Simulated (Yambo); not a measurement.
# AlAs (F-43m) in Yambo: further runs, part 3 of 4

Yambo 5.3.0.

### Step 5. G0W0 quasiparticle levels, PBEsol

Contents of g0w00.in:

```
gw0
dyson
el_el_corr
rim_cut
HF_and_locXC
ppa
em1d
RandQpts= 1000000
RandGvec= 50 RL
EXXRLvcs= 84 Ry
VXCRLvcs= 84 Ry
Chimod= "HARTREE"
% BndsRnXp
 1 | 159 |
%
NGsBlkXp= 6 Ry
% LongDrXp
 1 | 1 | 1 |
%
PPAPntXp= 27.21138 eV
% GbndRnge
 1 | 159 |
%
GTermKind= "BG"
DysSolver= "n"
ExtendOut
% QPkrange
 1 | 1 | 8 | 11 |
 7 | 7 | 8 | 11 |
%
```

Contents of scf.in:

```
&CONTROL
  calculation = 'scf'
  prefix = 'pwscf'
  outdir = './tmp'
  pseudo_dir = './pseudo'
/
&SYSTEM
  ibrav = 0
  nat = 2
  ntyp = 2
  ecutwfc = 84
  nbnd = 15
  occupations = 'smearing'
  smearing = 'fd'
  degauss = 0.00367493
  force_symmorphic = .true.
/
&ELECTRONS
  conv_thr = 4d-10
  electron_maxstep = 120
  mixing_beta = 0.5
/
ATOMIC_SPECIES
As    74.9216 As.upf
Al    26.9815 Al.upf
CELL_PARAMETERS angstrom
   0.0000000000    2.8304000000    2.8304000000
   2.8304000000    0.0000000000    2.8304000000
   2.8304000000    2.8304000000    0.0000000000
ATOMIC_POSITIONS crystal
As     0.7500000000    0.7500000000    0.7500000000
Al     0.0000000000    0.0000000000    0.0000000000
K_POINTS automatic
8 8 8 0 0 0
```

Contents of nscf.in:

```
&CONTROL
  calculation = 'nscf'
  prefix = 'pwscf'
  outdir = './tmp'
  pseudo_dir = './pseudo'
/
&SYSTEM
  ibrav = 0
  nat = 2
  ntyp = 2
  ecutwfc = 84
  nbnd = 159
  occupations = 'fixed'
  force_symmorphic = .true.
/
&ELECTRONS
  conv_thr = 1d-08
  diago_full_acc = .true.
  diago_thr_init = 1d-06
/
ATOMIC_SPECIES
As    74.9216 As.upf
Al    26.9815 Al.upf
CELL_PARAMETERS angstrom
   0.0000000000    2.8304000000    2.8304000000
   2.8304000000    0.0000000000    2.8304000000
   2.8304000000    2.8304000000    0.0000000000
ATOMIC_POSITIONS crystal
As     0.7500000000    0.7500000000    0.7500000000
Al     0.0000000000    0.0000000000    0.0000000000
K_POINTS automatic
4 4 4 0 0 0
```

Potentials or basis: PseudoDojo 0.4.1 SR PBEsol standard.

Command:

```bash
$ OMP_NUM_THREADS=1 pw.x -in scf.in > scf.out
$ OMP_NUM_THREADS=1 pw.x -in nscf.in > nscf.out
$ cd tmp/pwscf.save; p2y; mv SAVE ../..; cd ../..
$ OMP_NUM_THREADS=1 yambo
$ OMP_NUM_THREADS=1 yambo -F g0w00.in -J g0w00 -C g0w00_out
```

Yambo's report:

```text
[... sections 02.01 to 02.04 as in the set-up run ...]

  [02.05] Energies & Occupations
  ==============================

  [X] === General ===
  [X] Electronic Temperature                        :  0.000000  0.000000 [eV K]
  [X] Bosonic    Temperature                        :  0.000000  0.000000 [eV K]
  [X] Finite Temperature mode                       : no
  [X] El. density                                   :  0.39692E+24 [cm-3]
  [X] Fermi Level                                   :  6.404595 [eV]

  [X] === Gaps and Widths ===
  [X] Conduction Band Min                           :  1.325567 [eV]
  [X] Valence Band Max                              :  0.000000 [eV]
  [X] Filled Bands                                  :   9
  [X] Empty Bands                                   :   10  159
  [X] Direct Gap                                    :  1.950826 [eV]
  [X] Direct Gap localized at k                     :  1
  [X] Indirect Gap                                  :  1.325567 [eV]
  [X] Indirect Gap between kpts                     :   1   7
  [X] Last valence band width                       :  2.855432 [eV]
  [X] 1st conduction band width                     :  2.913034 [eV]

 [03] Transferred momenta grid and indexing
 ==========================================

 IBZ Q-points                                      :   8
 BZ  Q-points                                      :   64

 K/Q-points units:
 rlu = crystal or reduced units; cc = cartesian coordinates; iku = interal k-units

 Q [1]          [rlu]:  0.000000  0.000000  0.000000
 Q [2]          [rlu]:  0.81056E-17  0.81056E-17  0.25000
 Q [3]          [rlu]: -0.16211E-16 -0.16211E-16 -0.50000
 Q [4]          [rlu]:  0.97223E-17  0.25000      0.25000
 Q [5]          [rlu]:  0.60982E-16  0.25000      0.50000
 Q [6]          [rlu]: -0.16211E-16  0.25000     -0.25000
 Q [7]          [rlu]: -0.19445E-16 -0.50000     -0.50000
 Q [8]          [rlu]:  0.250000 -0.500000 -0.250000

 [04] Coloumb potential Random Integration (RIM)
 ===============================================

  [04.01] RIM initialization
  ==========================

  * Diagonal components only detected *

  8 x (sBL volume)        :  0.101316 [a.u.]
  sBZ random points       :  1000000
  Points outside the sBZ  :   7987327
  RL volume               :  0.810531 [a.u.]
  Integrated volume       :  0.811817 [a.u.]

  [04.02] RIM integrals
  =====================

  Gamma point sphere radius             :  0.084562 [a.u.]
  Points outside the sphere             :   799513
  [Int_sBZ(q=0) 1/q^2]*(Vol_sBZ)^(-1/3) =:  7.764325
                                 should be <:  7.795600
  [WR./g0w00//ndb.RIM]------------------------------------------------------------
   Brillouin Zone Q/K grids (IBZ/BZ)                :    8   64    8   64
   Coulomb cutoff potential                         : none
   Coulombian RL components                         :   51
   Coulombian diagonal components                   : yes
   RIM random points                                :  1000000
   RIM  RL volume             [a.u.]                :  0.811817
   Real RL volume             [a.u.]                :  0.810531
   Eps^-1 reference component                       : 0
   Eps^-1 components                                :  0.000000  0.000000  0.000000
   RIM anysotropy factor                            :  0.000000

  Summary of Coulomb integrals for non-metallic bands |Q|[au] RIM/Bare

  Q [1] 0.100000E-4 0.995988 * Q [2] 0.254334 1.065884
  Q [4] 0.293679 1.064776 * Q [6] 0.415325 1.027759
  Q [5] 0.487012 1.020378 * Q [3] 0.508667 1.018308
[... 93 lines left out ...]
  Exchange summation bands                         :   9
  RIM RL components                                :   51
  RIM random points                                :  1000000

 [xc] E_xc :  -11.67527 [Ha]
      E_xc :  -23.35054 [Ry]

  Local XC kind (lXC) : Perdew, Burke & Ernzerhof SOL(X)+Perdew, Burke & Ernzerhof SOL(C)
  Non-Local XC kind (nlXC) : Hartree-Fock

  Corrections @ K [1] :  [eV]
 <8|nlXC|8> = -15.20260 -0.39970E-17 <8|lXC|8> = -12.43216  0.000000
 <9|nlXC|9> = -15.20260  0.76471E-17 <9|lXC|9> = -12.43216  0.000000
 <10|nlXC|10> = -7.680234  0.33204E-17 <10|lXC|10> = -11.55661  0.000000
 <11|nlXC|11> = -4.915375  0.51754E-17 <11|lXC|11> = -9.220177  0.000000

  Corrections @ K [7] :  [eV]
 <8|nlXC|8> = -14.55201 -0.30539E-17 <8|lXC|8> = -11.11781  0.000000
 <9|nlXC|9> = -14.55201  0.19621E-16 <9|lXC|9> = -11.11781  0.000000
 <10|nlXC|10> = -4.673626  0.35621E-17 <10|lXC|10> = -8.388424  0.94408E-16
 <11|nlXC|11> = -5.133818 -0.23962E-17 <11|lXC|11> = -8.944546  0.37763E-15

 [08] Dyson equation: Newton solver
 ==================================

 [WARNING] Response block size in GW reduced to 89      RL (3277    mHa)

  [08.01] G0W0 (W PPA)
  ====================

  [  GW  ] Bands range     :    1  159
  [GW/PPA] G damping       :  0.100000 [eV]

  QP @ state[ 1 ] K range:  1  1
  QP @ state[ 1 ] b range:   8  11
  QP @ state[ 2 ] K range:   7   7
  QP @ state[ 2 ] b range:   8  11
[... 19 lines left out ...]
   :: Time ordering fails/rest    :  0.499581
   :: Mean rel dev of PP cond     :  0.548095
   Current Q-pt index             :   6
   :: PP condition fails/total    :  0.545891
   :: Time ordering fails/rest    :  0.500695
   :: Mean rel dev of PP cond     :  0.545571
   Current Q-pt index             :   7
   :: PP condition fails/total    :  0.525944
   :: Time ordering fails/rest    :  0.497736
   :: Mean rel dev of PP cond     :  0.525645
   Current Q-pt index             :   8
   :: PP condition fails/total    :  0.536043
   :: Time ordering fails/rest    :  0.500136
   :: Mean rel dev of PP cond     :  0.535751

  [08.02] QP properties and I/O
  =============================

  Legend (energies in eV)
  - B  : Band       - Eo  : bare energy
  - E  : QP energy  - Z   : Renormalization factor
  - So : Sc(Eo)     - S   : Sc(E)
  - dSp: Sc derivative precision

  - lXC: Local XC (Perdew, Burke & Ernzerhof SOL(X)+Perdew, Burke & Ernzerhof SOL(C))
  -nlXC: non-Local XC (Hartree-Fock)

  QP [eV] @ K [1] (iku):  0.000000  0.000000  0.000000
   B=8 Eo= -0.00 E= -1.12 E-Eo= -1.12 Re(Z)=0.79 Im(Z)=-0.149560E-2 nlXC= -15.2026 lXC= -12.4322 So=  1.35000
   B=9 Eo=  0.00 E= -1.13 E-Eo= -1.13 Re(Z)=0.79 Im(Z)=-0.149562E-2 nlXC= -15.2026 lXC= -12.4322 So=  1.33890
   B=10 Eo=  1.95 E=  1.95 E-Eo= -0.00 Re(Z)=0.80 Im(Z)=-0.147075E-2 nlXC= -7.68023 lXC= -11.5566 So= -3.87884
   B=11 Eo=  4.27 E=  4.22 E-Eo= -0.05 Re(Z)=0.79 Im(Z)=-0.151667E-2 nlXC= -4.91537 lXC= -9.22018 So= -4.37034

  QP [eV] @ K [7] (iku): -0.500000  0.000000  0.000000
   B=8 Eo= -2.18 E= -3.37 E-Eo= -1.19 Re(Z)=0.78 Im(Z)=-0.169743E-2 nlXC= -14.5520 lXC= -11.1178 So=  1.90141
   B=9 Eo= -2.18 E= -3.37 E-Eo= -1.19 Re(Z)=0.78 Im(Z)=-0.169330E-2 nlXC= -14.5520 lXC= -11.1178 So=  1.90182
   B=10 Eo=  1.33 E=  1.30 E-Eo= -0.02 Re(Z)=0.80 Im(Z)=-0.146974E-2 nlXC= -4.67363 lXC= -8.38842 So= -3.74043
   B=11 Eo=  2.23 E=  2.26 E-Eo=  0.03 Re(Z)=0.80 Im(Z)=-0.147033E-2 nlXC= -5.13382 lXC= -8.94455 So= -3.77403

  [WR./g0w00//ndb.QP]-------------------------------------------------------------
   Lattice constants                                :  5.348681  5.348681  5.348681
   Coulomb cutoff potential                         : none
   Electronic Temperature                           :  0.000000 [K]
   Bosonic    Temperature                           :  0.000000 [K]
   Green`s function   energies                      : Perdew, Burke & Ernzerhof SOL(X)+Perdew, Burke & Ernzerhof SOL(C)
   wavefunctions                                    : Perdew, Burke & Ernzerhof SOL(X)+Perdew, Burke & Ernzerhof SOL(C)
   PPA    diel. fun.  energies                      : Perdew, Burke & Ernzerhof SOL(X)+Perdew, Burke & Ernzerhof SOL(C)
   wavefunctions                                    : Perdew, Burke & Ernzerhof SOL(X)+Perdew, Burke & Ernzerhof SOL(C)
   QP tot states                                    :   8
   GW solver                                        : Newton
   GW approximation                                 : PPA
   PPA imaginary Energy                             :  27.21138 ev
   RIM G`s                                          :   51
   RIM random pts                                   :  1000000
   dS/dw steps                                      :  2
   dS/dw step                                       :  0.100000 ev
   X G`s                                            :   89 used
   X G`s                                            :   89 disk
   X bands                                          :    1  159
   X poles                                          :  100.0000 o/o
   X e/h E range                                    : -1.000000 -1.000000 ev
   X Hxc Kernel                                     : HARTREE
   X BZ energy Double Grid                          : no
   X Optical Averaged directions                    : none
   Sc/G bands                                       :    1  159
   Sc/G damping                                     :  0.100000 ev
   Sc bands terminator                              : yes
   Sc terminator kind                               : BG
   Sc Terminator pole                               :  40.81708
   Sx RL components                                 :   4015

   QP @ state[ 1 ] K range                          :  1  1
   QP @ state[ 1 ] b range                          :   8  11
   QP @ state[ 2 ] K range                          :   7   7
   QP @ state[ 2 ] b range                          :   8  11
   GF energies kind                                 : Perdew, Burke & Ernzerhof SOL(X)+Perdew, Burke & Ernzerhof SOL(C)
   GF WF`s kind                                     : Perdew, Burke & Ernzerhof SOL(X)+Perdew, Burke & Ernzerhof SOL(C)
   Xs energies kind                                 : Perdew, Burke & Ernzerhof SOL(X)+Perdew, Burke & Ernzerhof SOL(C)
   Xs WF`s kind                                     : Perdew, Burke & Ernzerhof SOL(X)+Perdew, Burke & Ernzerhof SOL(C)
```

Run time: 6 min. Hardware: 1 thread of Intel Xeon Platinum 8375C at 2.90GHz (Ice Lake), shared host; peak memory 0.52 GiB.

Results:

```
Band gap on the k mesh, mean-field level          : 1.33 eV, indirect (least direct gap 1.95 eV)
Quasiparticle gap                                 : 2.43 eV
Least direct quasiparticle gap                    : 3.07 eV
Quasiparticle gap at Γ                            : 3.07 eV
Band gap of the same states before the correction : 1.33 eV
```

Quasiparticle terms (eV):
```
                k point  band  Kohn-Sham level     Vxc      Σx     Σc     Z  result
  (0.000, 0.000, 0.000)     8             0.00  -12.43  -15.20   1.35  0.79   -1.12
  (0.000, 0.000, 0.000)     9             0.00  -12.43  -15.20   1.34  0.79   -1.13
  (0.000, 0.000, 0.000)    10             1.95  -11.56   -7.68  -3.88  0.80    1.95
  (0.000, 0.000, 0.000)    11             4.27   -9.22   -4.92  -4.37  0.79    4.22
(0.000, -0.500, -0.500)     8            -2.18  -11.12  -14.55   1.90  0.78   -3.37
(0.000, -0.500, -0.500)     9            -2.18  -11.12  -14.55   1.90  0.78   -3.37
(0.000, -0.500, -0.500)    10             1.33   -8.39   -4.67  -3.74  0.80    1.30
(0.000, -0.500, -0.500)    11             2.23   -8.94   -5.13  -3.77  0.80    2.26
```

Caveat: the k mesh is coarse (spacing up to 0.48 Å⁻¹), so the values aren't converged; the potentials hold a filled d shell without the s and p states of that shell, which can shift GW gaps by tenths of an eV, either way; this version prints the column dSc/dw multiplied by 27.2; the terminator is approximate in this version, by hundredths of an eV. A k mesh can miss the band edges.

### Step 6. Optical spectrum, PBEsol

Contents of optics1.in:

```
optics
chi
Chimod= "HARTREE"
% BndsRnXd
 1 | 34 |
%
NGsBlkXd= 3 Ry
% LongDrXd
 1 | 0 | 0 |
%
% QpntsRXd
 1 | 1 |
%
% EnRngeXd
 0 | 20 | eV
%
% DmRngeXd
 0.1 | 0.1 | eV
%
ETStpsXd= 200
```

scf.in is that of step 5.

nscf.in is that of step 5.

Potentials or basis: PseudoDojo 0.4.1 SR PBEsol standard.

Command:

```bash
$ OMP_NUM_THREADS=1 pw.x -in scf.in > scf.out
$ OMP_NUM_THREADS=1 pw.x -in nscf.in > nscf.out
$ cd tmp/pwscf.save; p2y; mv SAVE ../..; cd ../..
$ OMP_NUM_THREADS=1 yambo
$ OMP_NUM_THREADS=1 yambo -F optics1.in -J optics1 -C optics1_out
```

Yambo's report:

```text
[... sections 02.01 to 02.04 as in the set-up run ...]

  [02.05] Energies & Occupations
  ==============================

  [X] === General ===
  [X] Electronic Temperature                        :  0.000000  0.000000 [eV K]
  [X] Bosonic    Temperature                        :  0.000000  0.000000 [eV K]
  [X] Finite Temperature mode                       : no
  [X] El. density                                   :  0.39692E+24 [cm-3]
  [X] Fermi Level                                   :  6.404595 [eV]

  [X] === Gaps and Widths ===
  [X] Conduction Band Min                           :  1.325567 [eV]
  [X] Valence Band Max                              :  0.000000 [eV]
  [X] Filled Bands                                  :   9
  [X] Empty Bands                                   :   10  159
  [X] Direct Gap                                    :  1.950826 [eV]
  [X] Direct Gap localized at k                     :  1
  [X] Indirect Gap                                  :  1.325567 [eV]
  [X] Indirect Gap between kpts                     :   1   7
  [X] Last valence band width                       :  2.855432 [eV]
  [X] 1st conduction band width                     :  2.913034 [eV]

 [03] Transferred momenta grid and indexing
 ==========================================

 IBZ Q-points                                      :   8
 BZ  Q-points                                      :   64

 K/Q-points units:
 rlu = crystal or reduced units; cc = cartesian coordinates; iku = interal k-units

 Q [1]          [rlu]:  0.000000  0.000000  0.000000
 Q [2]          [rlu]:  0.81056E-17  0.81056E-17  0.25000
 Q [3]          [rlu]: -0.16211E-16 -0.16211E-16 -0.50000
 Q [4]          [rlu]:  0.97223E-17  0.25000      0.25000
 Q [5]          [rlu]:  0.60982E-16  0.25000      0.50000
 Q [6]          [rlu]: -0.16211E-16  0.25000     -0.25000
 Q [7]          [rlu]: -0.19445E-16 -0.50000     -0.50000
 Q [8]          [rlu]:  0.250000 -0.500000 -0.250000

 [WARNING] [Xd] User bands 1-34 break level degeneracy

 [04] Dipoles
 ============

  [04.01] Setup: observables and procedures
  =========================================

  [WF-Oscillators/G space/Transverse up loader] Normalization (few states)  min/max  :  0.18684E-16   1.0000

  [WR./optics1//ndb.dipoles]------------------------------------------------------
   Brillouin Zone Q/K grids (IBZ/BZ)                :    8   64    8   64
   RL vectors                                       :   4909 [WF]
   Fragmentation                                    : yes
   Electronic Temperature                           :  0.000000 [K]
   Bosonic    Temperature                           :  0.000000 [K]
   DIP band range                                   :    1   34
   DIP band range limits                            :   9  10
   DIP e/h energy range                             : -1.000000 -1.000000 [eV]
   RL vectors in the sum                            :   4909
   [r,Vnl] included                                 : yes
   Bands ordered                                    : yes
   Direct v evaluation                              : no
   Approach used                                    : G-space v
   Dipoles computed                                 : R V P [G-space]
   Wavefunctions                                    : Perdew, Burke & Ernzerhof SOL(X)+Perdew, Burke & Ernzerhof SOL(C)

  [WARNING] [r,Vnl^pseudo] included in position and velocity dipoles.

  [WARNING] In case H contains other non local terms, these are neglected

 [05] Optics
 ===========

 [X-CG] R(p) Tot o/o(of R):   1120  14400    100
```

o-optics1.eps_q1_inv_rpa_dyson:

```text
# Absorption @ Q(1):   1.00000000      0.00000000      0.00000000    [q->0 direction]
#
# [ X ] Hartree size                              :   51
# [GEN] GF Energies                               : Perdew, Burke & Ernzerhof SOL(X)+Perdew, Burke & Ernzerhof SOL(C)
# [GEN] Green`s Function                          : T-ordered
#
# [GEN] Gauge                                     : Length
# [GEN] [r,Vnl] included                          : yes
#
#    E[1] [eV]          Im(eps)            Re(eps)            Im(eps_o)          Re(eps_o)
#
        0.000000           0.401634           15.12059           0.471344           16.83447
        0.100503           0.403178           15.13450           0.473110           16.85028
        0.201005           0.407866           15.17650           0.478468           16.89800
        0.301508           0.415871           15.24734           0.487616           16.97849
        0.402010           0.427496           15.34837           0.500897           17.09326
        0.502513           0.443213           15.48155           0.518846           17.24455
[... 192 lines left out ...]
        19.89950           0.123773           0.255553           0.086371           0.252746
        20.00000           0.137989           0.279898           0.093987           0.260813
#
```

It took 75 s on 1 thread of Intel Xeon Platinum 8375C at 2.90GHz (Ice Lake), shared host; peak memory 0.31 GiB.

Results:

```
Band gap on the k mesh, mean-field level                              : 1.33 eV, indirect (least direct gap 1.95 eV)
Electronic dielectric constant along the field                        : 15.12
Electronic dielectric constant along the field, independent particles : 16.83
```

Dielectric function (along the field direction of the input):
```
energy (eV)  real part  imaginary part
       0.30      15.25            0.42
       0.80      16.11            0.52
       1.31      18.38            0.93
       1.81      26.55            6.56
       2.31      17.74            3.30
       2.81      40.40           17.73
       3.32      -1.47           10.83
       3.82      21.33           15.04
       4.32     -25.29           51.71
       4.82      -9.60            5.21
       5.33       1.48           11.73
       5.83     -12.82            3.70
       6.33      -6.21            1.52
       6.83      -5.47            4.08
       7.34      -2.59            0.85
       7.84      -0.63            2.36
       8.34      -0.32            1.27
       8.84      -0.03            4.98
       9.35      -4.68            3.69
       9.85      -3.73            1.93
      10.35      -2.73            1.40
      10.85      -2.26            0.62
      11.36      -1.14            0.60
      11.86      -1.59            0.58
      12.36      -1.18            0.44
      12.86      -0.56            0.37
      13.37      -1.04            0.30
      13.87      -0.52            0.20
      14.37      -0.27            0.13
      14.87      -0.11            0.55
      15.38      -0.09            0.24
      15.88      -0.10            0.24
      16.38       0.00            0.18
      16.88       0.12            0.26
      17.39      -0.08            0.34
      17.89       0.20            0.15
      18.39       0.19            0.34
      18.89       0.17            0.36
      19.40       0.11            0.12
      20.00       0.28            0.14
```

Caveat: the k mesh is coarse (spacing up to 0.48 Å⁻¹), so the values aren't converged; spectra need much finer meshes, so this one isn't converged; these spectra lack excitons. A k mesh can miss the band edges.

[end of part 3 of 4]
